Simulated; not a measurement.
Starting structure, (001) slab as cut from the bulk (NaScO₂, R-3m (No. 166), (0 0 1) face):

```xyz
12
Lattice="3.1449 0.0000 0.0000 -1.5725 2.7236 0.0000 0.0000 0.0000 30.1112" Properties=species:S:1:pos:R:3 pbc="T T T"
O     1.5725    0.9079    7.5000
Na    0.0000    1.8157    9.1026
O     0.0000    0.0000   10.7052
Sc    1.5725    0.9079   11.8043
O     0.0000    1.8157   12.9034
Na    0.0000    0.0000   14.5060
O     1.5725    0.9079   16.1086
Sc    0.0000    1.8157   17.2078
O     0.0000    0.0000   18.3069
Na    1.5725    0.9079   19.9095
O     0.0000    1.8157   21.5121
Sc    0.0000    0.0000   22.6112
```

Theory: DFT PBEsol, scalar-relativistic, plane waves, PAW. Settings: cutoff 420 eV, Γ-centred mesh 9×9×1 on the computed 12-atom cell, Gaussian smearing of 0.05 eV; no spin polarisation. A dipole correction removes the field between periodic images along c.

All atoms are free. The cell is fixed. Force threshold 0.02 eV/Å.

Q: Where does it end?

A: The energy falls by 0.251 eV in 7 steps, to:

```
CELL_PARAMETERS angstrom
3.14491 0.00000 0.00000
-1.57245 2.72357 0.00000
0.00000 0.00000 30.11119
ATOMIC_POSITIONS crystal
O 0.66667 0.33333 0.25312
Na 0.33333 0.66667 0.29714
O 0.00000 0.00000 0.35684
Sc 0.66667 0.33333 0.39063
O 0.33333 0.66667 0.42984
Na 0.00000 0.00000 0.47771
O 0.66667 0.33333 0.53716
Sc 0.33333 0.66667 0.57093
O 0.00000 0.00000 0.61012
Na 0.66667 0.33333 0.65806
O 0.33333 0.66667 0.71838
Sc 0.00000 0.00000 0.75025
```

Spin polarisation was left out, and a magnetic state may lie lower. Charge leaks into the vacuum, so work functions can be off.

Wall times: PBEsol cell relaxation (4 atoms), 10 s; PBEsol relaxation (12 atoms), 2.9 min. They ran on one thread (processor not recorded). This isn't a like-for-like benchmark. The program was a development build.
